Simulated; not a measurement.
V:

```
V
1.0
     2.60429    0.00000    0.00000
    -1.30215    2.25538    0.00000
     0.00000    0.00000    4.72334
V
2
Cartesian
  0.0000 1.5036 1.1808
  1.3021 0.7518 3.5425
```

This isn't the form of V at room conditions, which is bcc.

Program: an electronic-structure code. Alike in all runs: task single point; level PBE; potentials or basis built-in PAW; spin collinear, ferromagnetic start; cell as given; k mesh 10 × 10 × 5; cutoff (eV) 420; smearing fermi-dirac 0.05 eV.

Task: Order these runs on this cell by their pressure, lowest first.
A. fixed moment (μB) 6.0
B. fixed moment (μB) 2.0
C. fixed moment (μB) 4.0
D. fixed moment (μB) 8.0
E. fixed moment (μB) 1.0

Result: E (0.6 GPa), B (3.8 GPa), C (16.1 GPa), A (36.2 GPa), D (63.4 GPa).

Caveats: the total moment is fixed, so each spin has its own Fermi level; the thresholds are loose for stress; the pressure on the cell as given is tens of GPa (some runs).

Timing: 5 timed runs behind this (PBE single point; inputs of 2 atoms) needed 1.5 to 2.1 s of wall time each (median 1.6 s), on 2 threads of Arm Neoverse V2. The hosts were shared, so the times are rough. The program was a development build.
